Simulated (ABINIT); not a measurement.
## TiS in ABINIT: the effect of functional

Crystal: TiS.

```
CELL_PARAMETERS angstrom
3.26717 0.00000 0.00000
-1.63359 2.82945 0.00000
0.00000 0.00000 3.21706
ATOMIC_POSITIONS crystal
Ti 0.66667 0.33333 0.00000
S 0.00000 0.00000 0.50000
```

The cell comes from a database or a generator and needn't be the stable form of this composition.

Alike in all runs:

- Program: ABINIT 10.8.3 (patched build)
- Task: single point
- Potentials or basis: JTH PAW PBE v2.0
- Cutoff: 653 eV
- k mesh: 9 × 9 × 8
- Occupations: fermi-dirac, width 0.05 eV
- Spin: no spin polarisation

| functional | pressure (GPa) |
| --- | --- |
| LDA | ? |
| PBEsol | -5.2 |
| RPBE | 3.5 |
| BLYP | 8.4 |
| AM05 | -5.8 |
| revPBE | 2.7 |
| PW91 | 0.6 |
| WC | -4.5 |

Task: What does the run with functional LDA give?

Result: Pressure -8.6 GPa.

Caveats: the PAW data sets were made with another functional, which shifts forces and pressure a little.

Runs at the PBE level aren't shown here.

Time and hardware: 8 timed runs behind this (inputs of 2 atoms) took 29 to 39 s of wall time each (median 36 s), on one thread of Arm Neoverse V1. The hosts were shared, so the times are rough.
